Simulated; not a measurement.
A relaxed cell of Nb₃B₄ is given with its symmetry left out. It was relaxed at this level from a cell as deposited in COD.

Method: DFT PBE, scalar-relativistic, plane waves, PAW. Cutoff 420 eV, Γ-centred mesh, Gaussian smearing, no spin polarisation.

```xyz
7
Lattice="-1.5742 1.6546 7.0622 1.5742 -1.6546 7.0622 1.5742 1.6546 -7.0622" Properties=species:S:1:pos:R:3 pbc="T T T"
Nb    0.0000    0.0000   11.5122
Nb    0.0000    0.0000    2.6121
Nb    1.5742    0.0000    0.0000
B     0.0000    1.6546    0.9077
B     1.5742    0.0000    6.1545
B     0.0000    0.0000    8.9291
B     0.0000    0.0000    5.1953
```

Energies over the elements count from the elements' standard structures at the same level, with no fitted energy shifts.

**Question.** What space group does it have?

**Answer.** Immm (No. 71). Conventional cell: a = 3.148 Å, b = 3.309 Å, c = 14.124 Å. Nb on a site of symmetry mm2 is surrounded by 6 B at 2.38–2.40 Å, 1 B at 2.58 Å and 6 Nb at 2.93–3.05 Å; Nb on a site of symmetry mmm is surrounded by 12 B at 2.46–2.49 Å; B on its first site is surrounded by 3 B at 1.82–1.84 Å and 6 Nb at 2.38–2.46 Å; B on its second site has 2 B at 1.84 Å and 7 Nb at 2.40–2.58 Å.

**Question.** How far does it lie from the elements in energy?

**Answer.** −0.80 eV/atom. It lies below the elements, which doesn't yet make it stable against other compounds or structures.

**Question.** Is it a metal?

**Answer.** Yes, bands cross the Fermi level on the 16×16×16 mesh.

The last run used a 16×16×16 mesh for its 7-atom cell and Gaussian smearing of 0.10 eV. A structure relaxed within its symmetry needn't be a true minimum.

Wall-clock times with 7 atoms in the input, where recorded: PBE single point (2 runs), 24 s to 1.7 min each; PBE cell relaxation (2 runs), 2.9 to 16 min each. They ran on one thread of Intel Xeon at 2.5 GHz (Skylake/Cascade Lake). Launch command: `dft run input.yaml --threads 1 --pin off --max-ram 2560MiB --backend cpu --events-out ev --progress --plain --runs-dir out`. Each time covers all that its run computed. The hosts were shared with other jobs. The program was a development build.
